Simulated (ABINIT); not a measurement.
MnRh:

```
Rh Mn
1.0
     3.04400    0.00000    0.00000
     0.00000    3.04400    0.00000
     0.00000    0.00000    3.04400
Rh Mn
1 1
Direct
  0.50000 0.50000 0.50000
  0.00000 0.00000 0.00000
```

Base run:

```yaml
Program: ABINIT 10.8.3 (patched build)
Functional: PBE
Potentials_or_basis: JTH PAW PBE v2.0
Cutoff: 707 eV
k_mesh: 9 × 9 × 9
Occupations: fermi-dirac, width 0.05 eV
Spin: no spin polarisation
```

Its results: band gap on the k mesh none (metal or under the smearing width); pressure -19.1 GPa.

Task: The run is repeated on the same cell with these changes: spin from no spin polarisation to collinear spin, ferromagnetic start. What comes out?

Result: Band gap on the k mesh none (metal or under the smearing width); pressure -1.7 GPa; net moment 4.08 μB per cell; site moments Rh +0.52; Mn +3.42 μB.

Caveats: small starting moments can end in a higher magnetic state in this program (some runs).

Run times: of two timed runs behind this (PBE single point; inputs of 2 atoms), the shorter took 58 s of wall time and the longer 1.7 min, on one thread of Arm Neoverse V2. Launch command: `abinit run.abi > log 2>&1`. The hosts were shared with other jobs.
